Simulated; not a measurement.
**TlBiS₂: relaxation of cell and atoms**

Method: DFT, r2SCAN, all-electron LAPW, scalar-relativistic.

Command: `dft run input.yaml --threads 1 --pin off --max-ram 3072MiB --backend cpu --events-out ev --progress --plain --runs-dir out` The run took about 210 s on 1 thread of a shared machine.

```yaml
crystal:
  lattice:
    - [2.0101596744, 1.1605662291, 7.14183579]
    - [-2.0101596744, 1.1605662291, 7.14183579]
    - [0.0, -2.3211324583, 7.14183579]
  atoms:
    - { symbol: Tl, position: [0.5, 0.5, 0.5] }
    - { symbol: Bi, position: [0.0, 0.0, 0.0] }
    - { symbol: S, position: [0.2624, 0.2624, 0.2624] }
    - { symbol: S, position: [0.7376, 0.7376, 0.7376] }
kpoints:
  mp_grid: { grid: [7, 7, 7] }
scf:
  occupations: { method: fermi_dirac, width: 0.02 }
hamiltonian:
  xc: r2scan
  pseudopotentials: { kind: all_electron, lapw: { basis_error: 0.001 } }
output:
  forces: true
  stress: true
relax:
  f_tol: 0.005
  max_steps: 80
  cell: {}
```

Spin–orbit coupling is left out, though it moves levels of the heavy atoms by tenths of an eV or more.

The cell comes from COD entry 2209681, which wasn't checked; take it as a given geometry. The listed cell was then made from it by scaling, straining or moving an atom.

Each frame lists the cell vectors (Å), then Cartesian positions (Å) and forces (eV/Å). Free energies count from the first step, -1158352.8515 eV.

The walk took 6 evaluations in all; steps that aren't listed are left out.

Step 1: E = 0.0 meV, P = 5.68 GPa

```
cell 2.0102 1.1606 7.1418 -2.0102 1.1606 7.1418 0.0000 -2.3211 7.1418
Tl    0.0000    0.0000   10.7128     0.000   0.000   0.000
Bi    0.0000    0.0000    0.0000     0.000   0.000   0.000
S     0.0000    0.0000    5.6221     0.000   0.000  -0.368
S     0.0000    0.0000   15.8035     0.000   0.000   0.368
```

Step 2: E = -11.8 meV, P = -3.39 GPa

```
cell 2.0995 1.2122 7.4971 -2.0995 1.2122 7.4971 0.0000 -2.4243 7.4971
Tl    0.0000    0.0000   11.2456     0.000   0.000   0.000
Bi    0.0000    0.0000    0.0000     0.000   0.000   0.000
S     0.0000    0.0000    5.8212     0.000   0.000   0.772
S     0.0000    0.0000   16.6700     0.000   0.000  -0.772
```

Step 3:

```
cell 2.0807 1.2013 7.3487 -2.0807 1.2013 7.3487 0.0000 -2.4026 7.3487
Tl    0.0000    0.0000   11.0230
Bi    0.0000    0.0000    0.0000
S     0.0000    0.0000    5.7976
S     0.0000    0.0000   16.2484
```

Step 4: E = -145.4 meV, P = -0.28 GPa

```
cell 2.0728 1.1967 7.3769 -2.0728 1.1967 7.3769 0.0000 -2.3935 7.3769
Tl    0.0000    0.0000   11.0654     0.000   0.000   0.000
Bi    0.0000    0.0000    0.0000     0.000   0.000   0.000
S     0.0000    0.0000    5.8240     0.000   0.000  -0.003
S     0.0000    0.0000   16.3069     0.000   0.000   0.003
```

**Question.** Give the energy and forces of step 3.

**Answer.** E = -142.2 meV, P = -0.54 GPa
```
Tl    0.0000    0.0000   11.0230     0.000   0.000   0.000
Bi    0.0000    0.0000    0.0000     0.000   0.000   0.000
S     0.0000    0.0000    5.7976     0.000   0.000   0.031
S     0.0000    0.0000   16.2484     0.000   0.000  -0.031
```

**Question.** How does the relaxation end?

**Answer.** It converges, with a = 4.121 Å, b = 4.121 Å, c = 22.270 Å, α = 90.00°, β = 90.00°, γ = 120.00° (conventional cell, space group R-3m). The last solve (on a basis chosen afresh for the final cell, so its energy is not quite comparable) gives E = -147.2 meV, P = 0.01 GPa:
```
cell 2.0603 1.1895 7.4234 -2.0603 1.1895 7.4234 0.0000 -2.3791 7.4234
Tl    0.0000    0.0000   11.1351     0.000   0.000   0.000
Bi    0.0000    0.0000    0.0000     0.000   0.000   0.000
S     0.0000    0.0000    5.8586     0.000   0.000   0.001
S     0.0000    0.0000   16.4117     0.000   0.000  -0.001
```
